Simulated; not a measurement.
**What DFT gives for SrMoO4**

```yaml
crystal:
  lattice:
    - [-2.67491, 2.67491, 5.96597]
    - [2.67491, -2.67491, 5.96597]
    - [2.67491, 2.67491, -5.96597]
  atoms:
    - { symbol: Sr, position: [0.87500, 0.62500, 0.25000] }
    - { symbol: Sr, position: [0.12500, 0.37500, 0.75000] }
    - { symbol: Mo, position: [0.37500, 0.12500, 0.25000] }
    - { symbol: Mo, position: [0.62500, 0.87500, 0.75000] }
    - { symbol: O, position: [0.15790, 0.28060, 0.35190] }
    - { symbol: O, position: [0.78060, 0.92870, 0.12270] }
    - { symbol: O, position: [0.42870, 0.80600, 0.14810] }
    - { symbol: O, position: [0.30600, 0.65790, 0.37730] }
    - { symbol: O, position: [0.84210, 0.71940, 0.64810] }
    - { symbol: O, position: [0.21940, 0.07130, 0.87730] }
    - { symbol: O, position: [0.57130, 0.19400, 0.85190] }
    - { symbol: O, position: [0.69400, 0.34210, 0.62270] }
```

Method: r2SCAN, no spin polarisation; PAW, plane waves to 500 eV, 6×6×6 Γ-centred mesh, fermi-dirac occupations (width 0.1 eV), atoms fixed.

- Stress: The pressure is 4.9 GPa (compression positive), so with the atoms held at these fractions the cell would first expand.
- Electronic structure: The gap is 4.34 eV, direct at the points sampled. A semilocal functional usually gives too small a gap.
- Forces: The largest is on O9 (and as large on other atoms): 0.68 eV/Å, components (-0.49, 0.32, 0.35). It makes 176° with the line to a nearest neighbour, Mo4 at 1.76 Å, pointing away from it.
- Formation energy: -2.77 eV an atom against the elements' usual phases (free molecules for gases, crystals otherwise, with no correction for O₂ or N₂), so it is bound against them; other compounds may still compete. Relaxing would lower it.

Origin: a database entry at a rescaled volume.

The run behind this (12 atoms in its input) took 2.5 min on one thread (processor not recorded). The program was a development build.
